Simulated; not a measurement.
Crystal: AlBW.

```xyz
6
Lattice="1.6030 -6.9587 0.0000 1.6030 6.9587 0.0000 0.0000 0.0000 3.1044" Properties=species:S:1:pos:R:3 pbc="T T T"
W     1.6030   -5.7003    0.7761
W     1.6030    5.7003    2.3283
Al    1.6030    2.7816    2.3283
Al    1.6030   -2.7816    0.7761
B     1.6030    0.4804    2.3283
B     1.6030   -0.4804    0.7761
```

The cell comes from a database or a generator and needn't be the stable form of this composition.

Base run:

* Program: an electronic-structure code
* Functional: PBEsol
* Potentials or basis: built-in PAW
* Cutoff: 420 eV (not typed: the program's choice for these potentials)
* k mesh: 9 × 9 × 9
* Occupations: fermi-dirac, width 0.05 eV
* Spin: no spin polarisation

Its results: band gap on the k mesh none (metal or under the smearing width); pressure -1.6 GPa; largest force 0.161 eV/Å.

The run is repeated on the same cell with these changes: functional from PBEsol to PBE; k mesh from 9 × 9 × 9 to 3 × 3 × 3. What comes out?

Band gap on the k mesh none (metal or under the smearing width); pressure 5.2 GPa; largest force 0.151 eV/Å.

Several settings changed at once, so the effect can't be laid on one alone.

Caveats: some runs use coarse meshes; spin-orbit coupling is left out, which moves the levels of the heavy elements (some runs); the PAW data sets come from PBE, with cores solved anew for the run's functional, which leaves a small shift of forces and pressure (some runs).

Wall-clock times with 6 atoms in the input: PBE single point, 0.84 s; PBEsol band structure, 14 s. They ran on 2 threads of Arm Neoverse V2. Launch command: `dft run input.yaml --threads 2 --pin off --max-ram 5632MiB --backend cpu --events-out ev --progress --plain --runs-dir out`. This isn't a like-for-like benchmark. The hosts were shared with other jobs. The program was a development build.
